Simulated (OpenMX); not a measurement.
## GaP: single point with PBE+D3

Crystal: GaP.

```
CELL_PARAMETERS angstrom
3.84172 0.00000 0.00000
-1.92086 3.32703 0.00000
0.00000 0.00000 6.33293
ATOMIC_POSITIONS crystal
Ga 0.33333 0.66667 0.00005
Ga 0.66667 0.33333 0.50005
P 0.33333 0.66667 0.37395
P 0.66667 0.33333 0.87395
```

Measurements of this composition are mostly on another form, of space group No. 216.

```yaml
Program: OpenMX 3.8.5
Task: single point
Functional: PBE
Dispersion: D3
Potentials_or_basis: OpenMX 2013 PBE set, Ga7.0-s3p2d2, P7.0-s2p2d1f1, grid cutoff 500 Ry
k_mesh: 7 × 7 × 3
Occupations: fermi-dirac, width 0.05 eV
Spin: no spin polarisation
Mixing_scheme: rmm-diisk
SCF_threshold: 1e-08 Ha
Solver: band
Max_SCF_cycles: 100
```

| Quantity | Value |
| --- | --- |
| Pressure | 2.6 GPa |
| Largest force | 0.015 eV/Å |
| Band gap on the k mesh | 1.41 eV, direct |
| Dispersion energy per atom | -0.200 eV |

Forces on the atoms (eV/Å):
```
Ga  -0.007  0.002  0.013
Ga   0.007 -0.002  0.013
P   -0.006  0.002 -0.010
P    0.006 -0.002 -0.010
```

Levels at points of the mesh, in eV from the valence-band top:
```tsv
k point	band 15	band 16	band 17	band 18	band 19	band 20	band 21	band 22
(0.00, 0.00, 0.00)	-1.26	-0.17	0.00	0.00	1.41	1.99	3.66	3.66
```

It took 2.3 min on 1 thread of Arm Neoverse V2 (shared host), peak memory 1.3 GiB.

Caveat: an odd mesh through Γ misses points on the zone boundary, where band edges often lie; the basis of atomic orbitals isn't converged, which shifts pressures, moduli and gaps.
